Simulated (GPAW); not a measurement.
A calculation with GPAW 26.7.0 of TiS (native input, Cartesian positions):

File run.py:

```python
from ase.io import read
from gpaw import PW
from gpaw.dft import DFT

atoms = read('TiS.xyz')

dft = DFT(atoms,
          mode=PW(600),
          xc='PBE',
          kpts={'size': (9, 9, 8), 'gamma': True},
          occupations={'name': 'fermi-dirac', 'width': 0.05},
          nbands=19,
          convergence={'density': 1e-05, 'energy': 1e-05},
          maxiter=150,
          txt='gpaw.txt')
print(f'Energy: {dft.calculate_energy():.6f} eV')
print('Forces (eV/A):')
print(dft.calculate_forces().round(4))
print('Stress (eV/A^3):', dft.calculate_stress().round(6))
dft.write_gpw_file('gs.gpw')
```

Contents of TiS.xyz:

```xyz
2
Lattice="3.2671707815 0.0000000000 0.0000000000 -1.6335853908 2.8294528953 0.0000000000 0.0000000000 0.0000000000 3.2170621100" Properties=species:S:1:pos:R:3 pbc="T T T"
Ti     1.6335853909      0.9431509650      0.0000000000
S      0.0000000000      0.0000000000      1.6085310550
```

Potentials or basis: GPAW PAW data sets (gpaw-data 1.2.1), pw.

The run is started by

```console
$ OMP_NUM_THREADS=1 python run.py
```

The cell comes from a database or a generator and needn't be the stable form of this composition.

Task: Write the same calculation in another form: ASE script, structure typed inline.

Result: As run:

File run.py:

```python
from ase import Atoms
from ase.dft.bandgap import bandgap
from ase.io import write
from ase.units import Bohr, GPa
from gpaw import GPAW, PW
from gpaw.elf import elf_from_dft_calculation

atoms = Atoms(['Ti', 'S'],
              cell=[[3.2671707815, 0.0, 0.0],
                    [-1.6335853908, 2.8294528953, 0.0],
                    [0.0, 0.0, 3.21706211]],
              scaled_positions=[[0.6666666667, 0.3333333333, 0.0],
                                [0.0, 0.0, 0.5]],
              pbc=True)

calc = GPAW(mode=PW(600),
            xc='PBE',
            kpts={'size': (9, 9, 8), 'gamma': True},
            occupations={'name': 'fermi-dirac', 'width': 0.05},
            nbands=19,
            convergence={'density': 1e-05, 'energy': 1e-05},
            maxiter=150,
            txt='gpaw.txt')
atoms.calc = calc
energy = atoms.get_potential_energy()
forces = atoms.get_forces()
stress = atoms.get_stress()
calc.write('gs.gpw')
write('result.traj', atoms)
print(f'Energy: {energy:.6f} eV')
print('Forces (eV/A):')
print(forces.round(4))
print('Stress (GPa):', (stress / GPa).round(3))
print('Fermi level:', round(calc.get_fermi_level(), 4), 'eV')
print(f'Gap: {bandgap(calc)[0]:.4f} eV, direct: {bandgap(calc, direct=True)[0]:.4f} eV')

# fields on the real-space grid
write('density.cube', atoms, data=calc.get_pseudo_density() * Bohr**3)
write('potential.cube', atoms, data=calc.get_electrostatic_potential())
write('elf.cube', atoms, data=elf_from_dft_calculation(calc).data)
```

Potentials or basis: GPAW PAW data sets (gpaw-data 1.2.1), pw.

Run with:

```console
$ OMP_NUM_THREADS=1 python run.py
```

Both were run:

|  | native input, Cartesian positions | ASE script, structure typed inline |
| --- | --- | --- |
| Pressure | 0.2 GPa | 0.2 GPa |
| Band gap on the k mesh | none (metal or under the smearing width) | none (metal or under the smearing width) |

Keys that steer only the numerical path or the files written may differ.

Of two timed runs behind this (PBE single point; inputs of 2 atoms), the shorter took 11 s of wall time and the longer 15 s, on one thread of Arm Neoverse V2 or Intel Xeon Platinum 8488C (Sapphire Rapids). The hosts were shared, so the times are rough.
